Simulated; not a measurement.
# Energy landscape near a SrGa2H2 structure

Level of theory: DFT PBEsol, scalar-relativistic, plane waves, PAW.

Cutoff 420 eV; k points 8×8×8 on the computed 5-atom cell (Γ-centred); Gaussian smearing, width 0.10 eV; no spin polarisation.

Reference cell:

```yaml
crystal:
  lattice:
    - [4.39320, 0.00000, 0.00000]
    - [-2.19660, 3.80462, 0.00000]
    - [0.00000, 0.00000, 4.69900]
  atoms:
    - { symbol: Sr, position: [0.00000, 0.00000, 0.00000] }
    - { symbol: Ga, position: [0.33333, 0.66667, 0.46560] }
    - { symbol: Ga, position: [0.66667, 0.33333, 0.53440] }
    - { symbol: H, position: [0.33333, 0.66667, 0.10670] }
    - { symbol: H, position: [0.66667, 0.33333, 0.89330] }
```

Each variant moves atoms of this cell by the vectors given, if any (Å), and then applies a symmetric strain (tensor components, Cartesian axes). The reference cell isn't relaxed at this level. Energies are per atom at zero smearing, counted from the lowest variant. Pressure is positive in compression.

1. strain (xx yy zz yz xz xy, %) -1.80 3.64 0.07 -2.14 -1.59 -0.13; moves: Sr1 (0.001, 0.006, -0.052); Ga2 (-0.128, 0.020, -0.013); Ga3 (0.130, -0.030, 0.073); H4 (-0.030, -0.003, -0.056); H5 (0.026, 0.006, 0.048)
2. strain (xx yy zz yz xz xy, %) -3.42 -3.25 -1.83 -0.30 -0.56 -0.91; moves: Sr1 (0.143, -0.143, 0.073); Ga2 (0.190, -0.016, -0.209); Ga3 (0.077, 0.158, 0.131); H4 (-0.332, 0.082, -0.063); H5 (-0.078, -0.081, 0.068)
3. strain (xx yy zz yz xz xy, %) -3.63 -1.00 -4.37 0.90 -0.50 -0.43; moves: Sr1 (0.026, 0.054, -0.015); Ga2 (0.107, -0.048, -0.021); Ga3 (0.026, -0.009, -0.054); H4 (-0.122, -0.049, 0.085); H5 (-0.037, 0.051, 0.005)

```
variant  ΔE (meV/atom) P (GPa) largest force (eV/Å) gap on mesh (eV) space group
      1            9.8    -2.12                  1.51                 0           P1
      2              ?        ?                     ?                 ?            ?
      3            0.0     4.91                  1.70                 0           P1
```

Give the withheld rows.

```csv
variant,ΔE (meV/atom),P (GPa),largest force (eV/Å),gap on mesh (eV),space group
2,130.9,6.33,2.16,0,P1
```

Timing: 3 timed runs behind this (PBEsol single point; inputs of 5 atoms) took 44 to 50 s of wall time each, on one thread (processor not recorded). The program was a development build.
